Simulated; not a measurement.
**LaGe2Pt2, one structure, two calculations**

Cell: a computed structure from the Materials Project (it need not be an observed phase) whose atoms were relaxed with PBE, the cell held.

Space group P2_1/c (No. 14); a = 9.8500, b = 4.4584, c = 8.8856 Å, β = 90.93°.

| site | Wyckoff | site symmetry | x | y | z |
| --- | --- | --- | --- | --- | --- |
| La | 4e | 1 | 0.7563 | 0.7448 | 0.8713 |
| Ge5 | 4e | 1 | 0.0002 | 0.7578 | 0.1253 |
| Ge6 | 4e | 1 | 0.6214 | 0.1943 | 0.6091 |
| Pt13 | 4e | 1 | 0.4996 | 0.6817 | 0.6405 |
| Pt14 | 4e | 1 | 0.8752 | 0.2564 | 0.1227 |

One atom of each set is listed.

First run. All values are calculated (DFT, PBE, plane waves and PAW, scalar-relativistic, 420 eV cutoff, Γ-centred 4×8×4 k-points, Fermi–Dirac smearing 0.05 eV), not measured.

```json
{"site": "La", "V_zz (10²¹ V/m²)": "-3.27", "η": "0.73"}
{"site": "Ge5", "V_zz (10²¹ V/m²)": "-7.33", "η": "0.18"}
{"site": "Ge6", "V_zz (10²¹ V/m²)": "3.07", "η": "0.80"}
{"site": "Pt13", "V_zz (10²¹ V/m²)": "9.50", "η": "0.19"}
{"site": "Pt14", "V_zz (10²¹ V/m²)": "2.06", "η": "0.57"}
```

Second run. The same atoms and settings, except that the functional is r2SCAN and the cutoff is 500 eV.

(1) Given the first result, estimate the second.

## Answers

(1) 

```tsv
site	V_zz	η	change of V_zz
La	-3.44	0.53	-0.17
Ge5	-8.18	0.17	-0.85
Ge6	3.16	0.78	+0.09
Pt13	11.51	0.11	+2.01
Pt14	2.68	0.84	+0.62
```

The largest change of V_zz is on Pt13, from 9.50 to 11.51. In per cent, |V_zz| changes by +5 on La, +3 to +12 on Ge, +21 to +30 on Pt (all sites that start above 2). Where |V_zz| stays above 0.1, η moves most on Pt14, from 0.57 to 0.84.

With no gap above 0.1 eV, as in a metal, the gradients can converge slowly in k. Spin–orbit coupling is left out, which by the program's warning shifts gradients at and beside heavy atoms such as Pt by some per cent, and by up to a factor of two.
For the second run: With these PAW files V_zz is typically within 2 to 3 % of all-electron values, but misses above 10 % occur on Pt.

Of two timed runs behind this (inputs of 20 atoms), the shorter needed 94 s of wall time and the longer 2 min, on 4 threads of Intel Xeon 6975P-C (Granite Rapids). Launch command: `dft run input.yaml --threads 4 --pin off --max-ram 10240MiB --backend cpu --events-out ev --progress --plain --runs-dir out`. The hosts were shared, and the program was a development build.
